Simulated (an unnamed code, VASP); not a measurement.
## One calculation of AlH3, two programs

```
Al H
1.0
     0.00000    4.48935    4.48935
     4.48935    0.00000    4.48935
     4.48935    4.48935    0.00000
Al H
4 12
Direct
  0.12500 0.62500 0.62500
  0.62500 0.12500 0.62500
  0.62500 0.62500 0.12500
  0.62500 0.62500 0.62500
  0.30509 0.30509 0.69491
  0.69491 0.69491 0.30509
  0.30509 0.69491 0.30509
  0.69491 0.30509 0.69491
  0.69491 0.30509 0.30509
  0.30509 0.69491 0.69491
  0.94491 0.94491 0.55509
  0.55509 0.55509 0.94491
  0.94491 0.55509 0.94491
  0.55509 0.94491 0.55509
  0.55509 0.94491 0.94491
  0.94491 0.55509 0.55509
```

The cell comes from a database or a generator and needn't be the stable form of this composition.

Alike in both runs: task electric field gradients; functional PBE; k mesh 6 × 6 × 6; occupations fermi-dirac, width 0.02 eV; no spin polarisation.

|  | VASP | unnamed code |
| --- | --- | --- |
| version | VASP 6.6.1 | unnamed code |
| potentials or method | VASP PAW PBE potentials, release 64 (Al, H) | plane-wave PAW, scalar-relativistic |
| plane-wave cutoff (eV) | 520 | 420 |
| valence electrons in the cell | 24 | 24 |

VASP gave:

- gap on the k mesh at the Fermi level (eV): 3.23
- pressure (GPa): 1.5
- rms of the force components (eV/Å): 0.041
- Vzz of the field gradient on the site that differs most (V/Å²): 1.4

Task: Which values does the unnamed code return?

Result: gap on the k mesh at the Fermi level (eV): 3.25; pressure (GPa): 1.7; rms of the force components (eV/Å): 0.041; Vzz of the field gradient on the site that differs most (V/Å²): 1.4.

Atom by atom the forces differ by 0.000 eV/Å (rms over components).

A k mesh can miss the band edges.

Cost of the runs:

- unnamed code: 6.6 s of wall time on 1 thread of an Arm Neoverse V1, started by `dft run input.yaml --threads 1 --pin off --max-ram 2560MiB --backend cpu --events-out ev --progress --plain --runs-dir out`.

Each time is that of a single run on a host shared with other jobs, which can slow it. A run may also have computed things that aren't shown. The unnamed code was a development build. These times show the scale of the cost.
